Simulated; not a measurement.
Ta2Si: a faulty run and its cure

Someone meant to compute Ta2Si with PBEsol, plane waves and PAW and wrote this input.

```yaml
crystal:
  lattice:
    - [-1.6339731316, 1.6339731316, 1.3354528895]
    - [1.6339731316, -1.6339731316, 1.3354528895]
    - [1.6339731316, 1.6339731316, -1.3354528895]
  atoms:
    - { symbol: Ta, position: [0.66359321, 0.83640679, 0.5] }
    - { symbol: Ta, position: [0.83640679, 0.33640679, 0.17281358] }
    - { symbol: Ta, position: [0.33640679, 0.16359321, 0.5] }
    - { symbol: Ta, position: [0.16359321, 0.66359321, 0.82718642] }
    - { symbol: Si, position: [0.25, 0.25, 0.0] }
    - { symbol: Si, position: [0.75, 0.75, 0.0] }
basis:
  ecutwfc: 420
kpoints:
  mp_grid: { grid: [10, 10, 10] }
hamiltonian:
  xc: pbesol
scf:
  occupations: { method: gaussian, width: 0.1 }
  max_iter: 92
output:
  forces: true
  stress: true
  eigenvalues: true
```

Command:

```bash
dft run input.yaml --threads 1 --pin off --max-ram 2560MiB --backend cpu --events-out ev --progress --plain --runs-dir out
```

Output, shortened (HF is the Harris–Foulkes energy, dr2 the density residual in eV):

```text
Pseudopotential: Ta, paw, valence charge 13, recommended cutoff 420 eV (normal)
Pseudopotential: Si, paw, valence charge 4, recommended cutoff 420 eV (normal)
Crystal: 6 atoms, lattice volume = 14.262 Å³
Basis set: ecut = 420 eV, 273 PW (Γ), exchange–correlation on 36×36×36 points (8 copies of the dense FFT grid, shifted against one another)
Bands: 36, of which v1, the nominal top of the filled ones, is band 30 counted from 1 (29 counted from 0)
Symmetry: 16 space group operations
Space group: I4/mcm (ITA 140), of the structure as read, at distance tolerance 2.4e-5 Å
k-points: 102 of 1000
PAW frozen core: Ta, regenerated for the run's functional, and the local potential with it (the file was generated under x = pbe(κ = 0.804, μ = 0.2195), c = pbe(β = 0.0667))
PAW frozen core: Si, regenerated for the run's functional, and the local potential with it (the file was generated under x = pbe(κ = 0.804, μ = 0.2195), c = pbe(β = 0.0667))
Initial density: superposition of atomic densities, corrected by the library's trained network
SCF iter   1: HF=-39984.634360 eV  Δρ=5.32e0  dr2=1.38e3
SCF iter   2: HF=-39758.353896 eV  Δρ=1.46e0  dr2=2.63e2
SCF iter   3: HF=-39636.240386 eV  Δρ=4.06e-1  dr2=2.10e1
SCF iter   4: HF=-39631.871686 eV  Δρ=5.31e-2  dr2=2.23e-1
   ...
SCF iter   7: HF=-39631.920836 eV  Δρ=2.82e-4  dr2=3.66e-6
SCF iter   8: HF=-39631.920789 eV  Δρ=2.63e-5  dr2=2.45e-8
SCF iter   9: F=-39631.920789 eV  HF=-39631.920789 eV  Δρ=3.16e-6  dr2=5.50e-10
SCF 1 converged in 9 iterations: F = -39631.920789 eV  dr2 = 5.50e-10
SCF converged after 9 iterations
Free energy (F): -39631.920789 eV
E sigma→0 (E₀):  -39631.917162 eV
Entropy (-TS):   -0.007254 eV (-1.209 meV/atom)
Fermi energy:    117.059679 eV
--- Forces (eV/Å), atoms counted from 1 ---
  atom   1  Ta     2.66762791    -2.66762791     0.00000000
  atom   2  Ta     2.66762791     2.66762791     0.00000000
  atom   3  Ta    -2.66762791     2.66762791    -0.00000000
  atom   4  Ta    -2.66762791    -2.66762791     0.00000000
  atom   5  Si     0.00000000     0.00000000     0.00000000
  atom   6  Si     0.00000000     0.00000000    -0.00000000
--- Stress (GPa, compression-positive) ---
    17629.995884       0.000000      -0.000000
        0.000000   17629.995884       0.000000
        0.000000       0.000000   18427.908629
  P = ⅓ Tr σ = 17895.9668 GPa (178959.668 kbar)
```

Task: Which fault does the input hold?
A. A Hubbard U on a species that isn't in the cell
B. Lattice vectors converted from bohr twice
C. An atom left out of the cell, with fixed occupations
D. A cutoff meant in rydberg typed as eV
E. An atom listed twice

Result: B. Every length is 0.529 of its true value, so the cell is crushed to 15 % of its volume. The cure is the vectors in angstrom.

The change to the input (which also takes the iteration limit of the reference run):

```diff
 crystal:
   lattice:
-    - [-1.6339731316, 1.6339731316, 1.3354528895]
-    - [1.6339731316, -1.6339731316, 1.3354528895]
-    - [1.6339731316, 1.6339731316, -1.3354528895]
+    - [-3.0877629443, 3.0877629443, 2.5236412193]
+    - [3.0877629443, -3.0877629443, 2.5236412193]
+    - [3.0877629443, 3.0877629443, -2.5236412193]
 scf:
-  max_iter: 92
```

With the mended input the run converges and gives a pressure of -3.11 GPa, no gap. The faulty run's energy lay 140 eV per atom higher.

The mended run took 40 s on 1 thread of Intel(R) Xeon(R) Processor @ 2.50GHz (Skylake/Cascade Lake), with other jobs on the host, peak memory 0.54 GiB.